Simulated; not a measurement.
# Structures of HgTe: which is lowest?

Plane-wave DFT with scalar-relativistic PAW potentials, cutoff 420 eV, Γ-centred meshes chosen by cell and gap, Gaussian smearing with energies taken to zero width. Every cell was relaxed (cell and atoms) in a run of its own, within the symmetry of its start. Functional: LDA.

Relaxed structures (starts from databases or built by putting these elements on another compound's sites):
A. Fm-3m, 2 atoms in the computed cell, a = 5.945 Å; sites (symmetry × multiplicity) Hg m-3m × 4, Te m-3m × 4; start: database
B. P3_121, 6 atoms in the computed cell, a = 4.438 Å, c = 10.064 Å; sites (symmetry × multiplicity) Hg .2. × 3, Te .2. × 3; start: database
C. F-43m, 2 atoms in the computed cell, a = 6.435 Å; sites (symmetry × multiplicity) Hg -43m × 4, Te -43m × 4; start: database

Question: Rank them by energy. Could pressure change the order?

Answer:
| structure | group | E − E(lowest) (meV/atom) | V (Å³/atom) | gap on mesh (eV) |
| --- | --- | --- | --- | --- |
| C | F-43m | 0.0 | 33.30 | 0.00 |
| B | P3_121 | 31 | 28.61 | 0.35 |
| A | Fm-3m | 62 | 26.26 | 0.00 |

C is lowest, 31 meV/atom under B. B is denser by 4.70 Å³/atom, so pressure favours it: ΔE/ΔV, with ΔE in eV and 1 eV/Å³ = 160.2 GPa, gives about 1.1 GPa for equal enthalpy if both cells were rigid, a rough figure since the two compress differently. Other structures may lie lower than all of these, and vibrations aren't counted.

Spin-orbit coupling is left out, which matters for the bands of heavy elements.

Cost: 3 timed runs behind this (LDA cell relaxation; inputs of 2 to 6 atoms) needed 26 to 65 s of wall time each, on 1 to 4 threads of various AMD EPYC, Arm Neoverse and Intel Xeon processors. Launch command of the longest: `dft run input.yaml --threads 1 --pin off --max-ram 3072MiB --backend cpu --events-out ev --progress --plain --runs-dir out`. The hosts were shared, so the times are rough. The program was a development build.
